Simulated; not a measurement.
# CdO2 (P-3m1): notebook

One crystal, CdO2, is run at these levels: PBE; tasks: single point.

Everything below comes from runs of the program. Logs are shortened: lines on timing, memory, paths and dates and some standing lists are left out, and cuts for length are marked.

## Step 1: The structure

The structure is trigonal, space group P-3m1 (No. 164). The conventional cell has a = 3.476 Å, b = 3.476 Å, c = 4.148 Å, α = 90.00°, β = 90.00°, γ = 120.00°. Cd (site symmetry -3m) has 6 O at 2.25 Å as nearest neighbours. O (site symmetry 3m) is surrounded by 3 Cd at 2.25 Å.

The cell comes from a database or a generator and needn't be the stable form of this composition.

## Step 2: Single point, PBE

input.yaml reads:

```yaml
crystal:
  lattice:
    - [3.4762295762, 0.0, 0.0]
    - [-1.7381147881, 3.0105031223, 0.0]
    - [0.0, 0.0, 4.148076]
  atoms:
    - { symbol: Cd, position: [0.0, 0.0, 0.0] }
    - { symbol: O, position: [0.3333333333, 0.6666666667, 0.244219] }
    - { symbol: O, position: [0.6666666667, 0.3333333333, 0.755781] }
hamiltonian:
  xc: pbe
  pseudopotentials: { kind: paw }
kpoints:
  mp_grid: { grid: [9, 9, 7] }
scf:
  occupations: { method: gaussian, width: 0.016 }
output:
  forces: true
  stress: true
  eigenvalues: true
  write_density: true
  write_potential: true
  elf: true
  volumetric_format: npy
```

Potentials or basis: built-in PAW.

Run with:

```bash
dft run input.yaml --threads 2 --pin off --max-ram 5632MiB --backend cpu --events-out ev --progress --plain --runs-dir out
```

What it wrote:

```text
Warning: RAYON_NUM_THREADS=2 ignored (pool sized by the plan → 2); use --threads N
Engine: dft, aarch64-unknown-linux-gnu
Pseudopotentials: kind: paw
Pseudopotential: Cd, paw, valence charge 20, recommended cutoff 420 eV (normal), Cd.paw
Pseudopotential: O, paw, valence charge 6, recommended cutoff 420 eV (normal), O.paw
Functional definition: PBE
  parameter kappa = 0.804
  parameter beta = 0.06672455060314922
  exchange = pbe_x(kappa = kappa, mu = beta*pi^2/3)
  correlation = pbe_c(beta = beta)
Crystal: 3 atoms, lattice volume = 43.410 Å³
Basis set: ecut = 420 eV, 823 PW (Γ), exchange–correlation on 48×48×60 points (8 copies of the dense FFT grid, shifted against one another)
Bands: 20, of which v1, the nominal top of the filled ones, is band 16 counted from 1 (15 counted from 0)
Symmetry: 12 space group operations
Space group: P-3m1 (ITA 164), of the structure as read, at distance tolerance 3.5e-5 Å
k-points: 69 of 567
Non-local potential: Cd, projectors of the file, l = 0: 3, l = 1: 2, l = 2: 2, l = 3: 1
Non-local potential: O, projectors of the file, l = 0: 2, l = 1: 2, l = 2: 1
PAW form: soft (Blöchl's): semilocal exchange-correlation on the pseudo side does not see the compensation charge
PAW one-centre angular grid: Cd, 590 points (default); XC on 64 Gauss nodes
PAW one-centre angular grid: O, 110 points (default); XC on 64 Gauss nodes
Initial density: superposition of atomic densities (neutral atoms: chi_scale 0, normalization atom), corrected by the library's trained network
Initial wavefunctions: pseudopotential atomic-orbital guess
Functional: x = pbe(κ = 0.804, μ = 0.2195149727645171), c = pbe(β = 0.06672455060314922)
SCF iter   1: F=—  HF=-9384.067881 eV  |F-HF|=—  |Δ(HF+E_count)|=         —  Δρ=6.72e-3  dr2=8.03e-3  ethr=1.77e-3  ⟨swp⟩=5.3  Hψ=5958  notcnv=0
preconditioner: auto → LDOS  [metal: Δε(μ)=0.006 eV  Ē_g=12.964 eV  σ=0.016 eV  W_gap=0.23  n_scr=20 (ndim 8)  ℏωp=27.6 eV  f_vac=0.105  D(μ)=4.35/eV (n_scr^D=58)  β→1.0]
SCF iter   2: F=—  HF=-9384.068475 eV  |F-HF|=—  |Δ(HF+E_count)|=   5.94e-4  Δρ=5.42e-3  dr2=3.26e-3  ethr=2.51e-5  ⟨swp⟩=2.0  Hψ=3027  notcnv=0  defer=9
SCF iter   3: F=—  HF=-9384.067786 eV  |F-HF|=—  |Δ(HF+E_count)|=   6.89e-4  Δρ=9.53e-4  dr2=4.67e-4  ethr=1.02e-5  ⟨swp⟩=2.0  Hψ=1608  notcnv=0  defer=9
SCF iter   4: F=—  HF=-9384.067727 eV  |F-HF|=—  |Δ(HF+E_count)|=   5.91e-5  Δρ=5.06e-4  dr2=1.33e-4  ethr=1.46e-6  ⟨swp⟩=1.1  Hψ=1375  notcnv=0  defer=9
SCF iter   5: F=—  HF=-9384.067697 eV  |F-HF|=—  |Δ(HF+E_count)|=   3.02e-5  Δρ=1.97e-4  dr2=1.59e-5  ethr=4.16e-7  ⟨swp⟩=2.0  Hψ=1493  notcnv=0  defer=9
SCF iter   6: F=—  HF=-9384.067734 eV  |F-HF|=—  |Δ(HF+E_count)|=   3.73e-5  Δρ=4.42e-5  dr2=3.83e-7  ethr=4.98e-8  ⟨swp⟩=2.5  Hψ=2524  notcnv=0  defer=9
SCF iter   7: F=-9384.067734 eV  HF=-9384.067734 eV  |F-HF|=6.00e-10  |Δ(HF+E_count)|=   2.59e-8  Δρ=8.43e-6  dr2=2.13e-8  ethr=3.13e-10  ⟨swp⟩=8.4  Hψ=9027  notcnv=0
SCF 1 converged in 7 iterations: F = -9384.067734 eV  dr2 = 2.13e-8
SCF converged after 7 iterations
Free energy (F): -9384.067734 eV
Harris-Foulkes:  -9384.067734 eV  (|F-HF|=6.00e-10)
Internal energy: -9384.067169 eV  (E = F + TS)
E sigma→0 (E₀):  -9384.067452 eV
Entropy (-TS):   -0.000565 eV (-0.188 meV/atom)
Fermi energy:    6.349726 eV
--- Per-component energies (eV) ---
  E_band       = -514.231815
  E_kinetic    = 842.735273
  E_local      = -4243.260342  (includes V_loc(G=0)·N_el)
  E_nonlocal   = 131.312730
  E_hartree    = 1883.330103
  E_xc         = -320.208652
  E_vxc        = -404.370626  (∫ρ·V_xc dr)
  E_paw        = -4396.313207  (= ΣΔE_a)
  E_vpaw       = -607.316115  (= ΣTr[D̂ρ^β])
  E_aug_tail   = 0.004603  (compensation charges beyond the density's cutoff)
  E_ewald      = -3281.667676
  E_smearing   = -0.000565  (= −TS)
  E_closure    = 0.000000  (closes the sum)
  Σ components = -9384.067734   (vs F -9384.067734, Δ=0.00e0)
--- Forces (eV/Å), atoms counted from 1 ---
  atom   1  Cd     0.00000000    -0.00000000     0.00000000
  atom   2  O     -0.00000000    -0.00000000    -0.06545439
  atom   3  O      0.00000000     0.00000000     0.06545439
  max |Σ_I F_I| component: 1.39e-17 eV/Å
--- Stress (GPa, compression-positive) ---
       -5.545096       0.000000      -0.000000
        0.000000      -5.545096      -0.000000
       -0.000000      -0.000000      -5.550646
  P = ⅓ Tr σ = -5.5469 GPa (-55.469 kbar)
--- Band table (eV; the first three rows and the last of 69) ---
  k-point 0: bands = ["-94.1640", "-55.2283", "-55.2166", "-55.2166", "-10.7985", "-9.4050", "-0.8692", "-0.8692", "-0.5137", "0.0810", "0.0810", "4.1960", "5.4203", "5.4203", "6.2912", "6.2912", "6.3893", "9.7072", "14.9247", "20.0442"]
  k-point 1: bands = ["-94.1640", "-55.2284", "-55.2166", "-55.2166", "-10.7479", "-9.4672", "-0.8662", "-0.8662", "-0.4636", "0.0772", "0.0772", "4.2174", "5.3699", "5.3699", "6.0960", "6.3501", "6.3501", "10.0729", "14.7433", "20.0640"]
  k-point 2: bands = ["-94.1640", "-55.2285", "-55.2166", "-55.2166", "-10.6121", "-9.6289", "-0.8595", "-0.8595", "-0.3468", "0.0689", "0.0689", "4.3031", "5.2736", "5.2736", "5.5025", "6.4663", "6.4663", "10.8864", "14.1894", "20.1226"]
  k-point 68: bands = ["-94.1636", "-55.2277", "-55.2215", "-55.2215", "-9.9444", "-9.9444", "-0.2930", "-0.2930", "0.1392", "0.1440", "0.1440", "3.0058", "3.8598", "3.8598", "4.3488", "6.6633", "6.6633", "14.3815", "15.7741", "17.9889"]
```

Wall time 2 s (2 threads of Arm Neoverse V1, shared host); peak memory 0.34 GiB.

What came out:

| Item | Value |
| --- | --- |
| Free energy | -9384.0677 eV |
| Pressure | -5.5 GPa |
| Largest force | 0.065 eV/Å |
| Band gap on the k mesh | none (metal or under the smearing width) |

Forces on the atoms (eV/Å):
```
Cd   0.000  0.000  0.000
O    0.000  0.000 -0.065
O    0.000  0.000  0.065
```

Caveat: the pressure holds a Pulay correction of +0.6 GPa for the finite cutoff.

## Step 3: Single point, PBE

Changes to input.yaml since step 2:

```diff
@@ -15,3 +15,3 @@
 scf:
-  occupations: { method: gaussian, width: 0.016 }
+  occupations: { method: gaussian, width: 0.017 }
 output:
@@ -20,5 +20 @@
   eigenvalues: true
-  write_density: true
-  write_potential: true
-  elf: true
-  volumetric_format: npy
```

Potentials or basis: built-in PAW.

Run with:

```bash
dft run input.yaml --threads 2 --pin off --max-ram 5632MiB --backend cpu --events-out ev --progress --plain --runs-dir out
```

It took 1.6 s on 2 threads of Arm Neoverse V1, shared host; peak memory 0.33 GiB.

Results (log left out):

| Property | Result |
| --- | --- |
| Free energy | -9384.0678 eV |
| Pressure | -5.5 GPa |
| Largest force | 0.065 eV/Å |
| Band gap on the k mesh | none (metal or under the smearing width) |

Forces on the atoms (eV/Å):
```
Cd   0.000  0.000  0.000
O    0.000  0.000 -0.065
O    0.000  0.000  0.065
```

Levels at points of the mesh, in eV from the Fermi level:
```
           k point  band 14  band 15  band 16  band 17  band 18  band 19
(0.00, 0.00, 0.00)    -0.93    -0.06    -0.06     0.04     3.36     8.57
```

Caveat: the pressure holds a Pulay correction of +0.6 GPa for the finite cutoff.

## Step 4: Single point, PBE

Changes to input.yaml since step 3:

```diff
@@ -15,3 +15,3 @@
 scf:
-  occupations: { method: gaussian, width: 0.017 }
+  occupations: { method: gaussian, width: 0.018 }
 output:
@@ -20 +20,5 @@
   eigenvalues: true
+  write_density: true
+  write_potential: true
+  elf: true
+  volumetric_format: npy
```

Run with:

```bash
dft run input.yaml --threads 2 --pin off --max-ram 5632MiB --backend cpu --events-out ev --progress --plain --runs-dir out
```

Wall time 2 s (2 threads of Arm Neoverse V1, shared host); peak memory 0.34 GiB.

The run converged. Its results:

```yaml
Free_energy: -9384.0678 eV
Pressure: -5.5 GPa
Largest_force: 0.065 eV/Å
Band_gap_on_the_k_mesh: none (metal or under the smearing width)
```

Forces in eV/Å, atoms in the order of the input:
```
Cd   0.000  0.000  0.000
O    0.000  0.000 -0.065
O    0.000  0.000  0.065
```

Levels at points of the mesh, in eV from the Fermi level:
| k point | band 12 | band 13 | band 14 | band 15 | band 16 | band 17 | band 18 | band 19 | band 20 |
| --- | --- | --- | --- | --- | --- | --- | --- | --- | --- |
| (0.00, 0.00, 0.00) | -2.15 | -0.93 | -0.93 | -0.06 | -0.06 | 0.04 | 3.36 | 8.57 | 13.69 |

Caveat: the pressure holds a Pulay correction of +0.6 GPa for the finite cutoff.

## Step 5: Summary

```tsv
smearing	gap on the mesh (eV)	pressure (GPa)	largest force (eV/Å)
gaussian 0.016 eV	none	-5.5	0.07
gaussian 0.017 eV	none	-5.5	0.07
gaussian 0.018 eV	none	-5.5	0.06
```

Alike in all rows: task single point; level PBE; potentials or basis built-in PAW; no spin polarisation; cell as given; k mesh 9 × 9 × 7; cutoff (eV) 420.

Every run on the cell as given and a fine mesh finds a metal.

Total energies depend on the potentials used, so only differences within one code and one set of settings carry meaning.
